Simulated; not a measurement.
Input file:

```yaml
crystal:
  lattice:
    - [-2.2136893717, 2.270921462, 6.6517426911]
    - [2.2136893717, -2.270921462, 6.6517426911]
    - [2.1258762829, 2.1831083732, -6.6517426911]
  atoms:
    - { symbol: Rb, position: [0.0, 0.0, 0.0] }
    - { symbol: Br, position: [0.7565910174, 0.2565910174, 0.5] }
    - { symbol: Br, position: [0.2434089826, 0.7434089826, 0.5] }
    - { symbol: Br, position: [0.5, 0.5, 0.0] }
basis:
  ecutwfc: 420
kpoints:
  mp_grid: { grid: [12, 12, 12] }
hamiltonian:
  xc: pbe
scf:
  occupations: { method: gaussian, width: 0.1 }
output:
  forces: true
  stress: true
  eigenvalues: true
  populations: true
```

It can be run as
```bash
dft run input.yaml --threads 1 --pin off --backend cpu --events-out ev --progress --plain --runs-dir out  # memory cap (--max-ram) not shown
```

All numbers below come from an electronic-structure code, DFT PBE, scalar-relativistic, plane waves, PAW.

Abridged output (iterations and final results):

```
SCF iter   1: F=—  HF=-11619.290679 eV  |F-HF|=—  |Δ(HF+E_count)|=         —  Δρ=4.90e-3  dr2=1.42e-1  ethr=1.77e-3  ⟨swp⟩=8.7  Hψ=52437  notcnv=0
SCF iter   2: F=—  HF=-11619.280058 eV  |F-HF|=—  |Δ(HF+E_count)|=   1.06e-2  Δρ=2.34e-3  dr2=4.37e-2  ethr=4.72e-4  ⟨swp⟩=1.0  Hψ=12858  notcnv=0
SCF iter   3: F=—  HF=-11619.275178 eV  |F-HF|=—  |Δ(HF+E_count)|=   4.88e-3  Δρ=8.37e-4  dr2=1.66e-3  ethr=1.46e-4  ⟨swp⟩=1.0  Hψ=9007  notcnv=0
SCF iter   4: F=—  HF=-11619.274737 eV  |F-HF|=—  |Δ(HF+E_count)|=   4.41e-4  Δρ=3.37e-4  dr2=9.47e-4  ethr=5.54e-6  ⟨swp⟩=2.6  Hψ=15630  notcnv=0
SCF iter   5: F=—  HF=-11619.274608 eV  |F-HF|=—  |Δ(HF+E_count)|=   1.29e-4  Δρ=1.61e-4  dr2=6.66e-5  ethr=3.16e-6  ⟨swp⟩=1.0  Hψ=9071  notcnv=0
SCF iter   6: F=—  HF=-11619.274603 eV  |F-HF|=—  |Δ(HF+E_count)|=   4.93e-6  Δρ=4.00e-5  dr2=4.66e-6  ethr=2.22e-7  ⟨swp⟩=2.3  Hψ=14821  notcnv=0
SCF iter   7: F=—  HF=-11619.274604 eV  |F-HF|=—  |Δ(HF+E_count)|=   7.11e-7  Δρ=1.20e-5  dr2=5.43e-7  ethr=1.55e-8  ⟨swp⟩=2.5  Hψ=15289  notcnv=0
SCF iter   8: F=-11619.274604 eV  HF=-11619.274604 eV  |F-HF|=1.75e-8  |Δ(HF+E_count)|=   6.40e-8  Δρ=3.02e-6  dr2=1.92e-8  ethr=3.33e-10  ⟨swp⟩=7.6  Hψ=48436  notcnv=0
SCF 1 converged in 8 iterations: F = -11619.274604 eV  dr2 = 1.92e-8
SCF converged after 8 iterations
Free energy (F): -11619.274604 eV
Harris-Foulkes:  -11619.274604 eV  (|F-HF|=1.75e-8)
Internal energy: -11619.250566 eV  (E = F + TS)
E sigma→0 (E₀):  -11619.262585 eV
Entropy (-TS):   -0.024038 eV (-6.009 meV/atom)
Fermi energy:    2.666852 eV
--- Per-component energies (eV) ---
  E_band       = -124.489333
  E_kinetic    = 590.850161
  E_local      = -1122.288176  (includes V_loc(G=0)·N_el)
  E_nonlocal   = 384.007444
  E_hartree    = 269.896540
  E_xc         = -921.369228
  E_vxc        = -444.295295  (∫ρ·V_xc dr)
  E_paw        = -9358.632004  (= ΣΔE_a)
  E_vpaw       = -72.556197  (= ΣTr[D̂ρ^β])
  E_aug_tail   = -0.000001  (compensation charges beyond the density's cutoff)
  E_ewald      = -1461.715303
  E_smearing   = -0.024038  (= −TS)
--- Forces (eV/Å), atoms counted from 1 ---
  atom   1  Rb     0.00000000     0.00000000     0.00000000
  atom   2  Br     0.00000000     0.00000000    -0.19840099
  atom   3  Br     0.00000000     0.00000000     0.19840099
  atom   4  Br     0.00000000     0.00000000     0.00000000
--- Stress (GPa, compression-positive) ---
        2.281097       0.215967       0.000000
        0.215967       2.101736       0.000000
        0.000000       0.000000       1.242167
  P = ⅓ Tr σ = 1.8750 GPa (18.750 kbar)
--- Band table (eV; the first three rows and the last of 476) ---
  k-point 0: bands = ["-21.6919", "-12.1169", "-10.4287", "-9.8548", "-5.9392", "-5.9016", "-5.8037", "-0.7315", "-0.1883", "-0.0371", "1.9528", "2.4489", "2.6278", "2.6891", "2.8586", "3.3702", "7.9779", "8.8218", "9.2995"]
  k-point 1: bands = ["-21.6898", "-12.0614", "-10.5039", "-9.8843", "-5.9330", "-5.8321", "-5.8111", "-0.5144", "-0.2725", "0.0321", "1.8220", "2.3431", "2.4971", "2.6840", "2.8339", "2.9418", "8.2103", "9.0765", "9.5739"]
  k-point 2: bands = ["-21.6843", "-11.9033", "-10.6984", "-9.9399", "-5.9168", "-5.8760", "-5.6655", "-0.5554", "0.0828", "0.3222", "1.4812", "1.7917", "1.9002", "2.5201", "2.6630", "3.0024", "8.7109", "9.8085", "10.3562"]
  k-point 475: bands = ["-21.6918", "-12.1164", "-10.4294", "-9.8701", "-5.9030", "-5.8942", "-5.8052", "-0.7269", "-0.1818", "0.1478", "1.9530", "2.1396", "2.5250", "2.6665", "2.8110", "3.3427", "8.4402", "8.8543", "9.7247"]
--- Löwdin populations: 4 sites ---
  site symbol q [e]
     0     Rb      8.3073
     1     Br      7.0207
     2     Br      7.0207
     3     Br      7.5549
  spilling = 0.003210 (of n_electrons = 30.000000)
```

Self-consistency was reached.

Spin polarisation was left out, and a magnetic state may lie lower.

The PBE single point behind this (4 atoms in its input) took 45 s on one thread (processor not recorded). The program was a development build.
